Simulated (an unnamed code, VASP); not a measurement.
This is a calculation of Co for VASP 6.6.1.

File INCAR:

```
SYSTEM = Co
PREC = Accurate
ENCUT = 520
EDIFF = 1E-6
ISMEAR = -1
SIGMA = 0.05
LREAL = .False.
LASPH = .True.
NELM = 150
ALGO = Normal
ISIF = 2
LWAVE = .False.
LCHARG = .False.
ISPIN = 2
MAGMOM = 2 2 2 2
LORBIT = 11
LMAXMIX = 4
GGA = B5
ALDAX = 1.0
AGGAX = 1.0
AGGAC = 1.0
ALDAC = 0.0
NBANDS = 30
```

File KPOINTS:

```
Automatic mesh
0
Gamma
  12 12 4
  0 0 0
```

File POSCAR:

```
Co
1.0
    2.4201280013      0.0000000000      0.0000000000
   -1.2100640007      2.0958923296      0.0000000000
    0.0000000000      0.0000000000      7.9231214745
Co
4
Direct
    0.6666666667      0.3333333333      0.7500000000
    0.0000000000      0.0000000000      0.5000000000
    0.3333333333      0.6666666667      0.2500000000
    0.0000000000      0.0000000000      0.0000000000
```

Potentials or basis: VASP PAW PBE potentials, release 64 (Co).

Launch:

```sh
$ cat potpaw_PBE.64/Co/POTCAR > POTCAR
$ mpirun -np 1 vasp_std > vasp.out
```

**Question.** Set up the same calculation for the unnamed code. Potentials there: unnamed-code PAW.

**Answer.** As run (the cutoff follows the program's own potentials):

The input input.yaml:

```yaml
crystal:
  lattice:
    - [2.4201280013, 0.0, 0.0]
    - [-1.2100640007, 2.0958923296, 0.0]
    - [0.0, 0.0, 7.9231214745]
  atoms:
    - { symbol: Co, position: [0.6666666667, 0.3333333333, 0.75], spin: 2.0 }
    - { symbol: Co, position: [0.0, 0.0, 0.5], spin: 2.0 }
    - { symbol: Co, position: [0.3333333333, 0.6666666667, 0.25], spin: 2.0 }
    - { symbol: Co, position: [0.0, 0.0, 0.0], spin: 2.0 }
hamiltonian:
  xc: blyp
  pseudopotentials: { kind: paw }
magnetization:
  spin_polarized: true
kpoints:
  mp_grid: { grid: [12, 12, 4] }
scf:
  occupations: { method: fermi_dirac, width: 0.05 }
output:
  forces: true
  stress: true
  eigenvalues: true
```

Potentials or basis: unnamed-code PAW.

The run is started by

```sh
$ dft run input.yaml --threads 2 --pin off --max-ram 5120MiB --backend cpu --events-out ev --progress --plain --runs-dir out
```

Both were run:

|  | VASP | unnamed code | unnamed code less VASP |
| --- | --- | --- | --- |
| gap on the k mesh at the Fermi level (eV) | none | none | - |
| net moment per atom (μB) | 1.52 | 1.53 | +0.010 |
| size of the moment on the site where the two differ most (μB) | 1.53 | 1.60 | +0.066 |

Site moments also hang on the region over which each program counts them. A gap of «none» marks a metal or a gap that the smearing closes. The functional is the same, so the differences come from potentials, cutoffs and numerics. The two sets of potentials don't hold the same shells in valence.

Cost of the runs:

- unnamed code: 35 s of wall time on 2 threads of an Intel Xeon at 2.5 GHz (Skylake/Cascade Lake), started by `dft run input.yaml --threads 2 --pin off --max-ram 5120MiB --backend cpu --events-out ev --progress --plain --runs-dir out`.

Each time is that of a single run on a host shared with other jobs, which can slow it. A run may also have computed things that aren't shown. The unnamed code was a development build. These times show the scale of the cost.
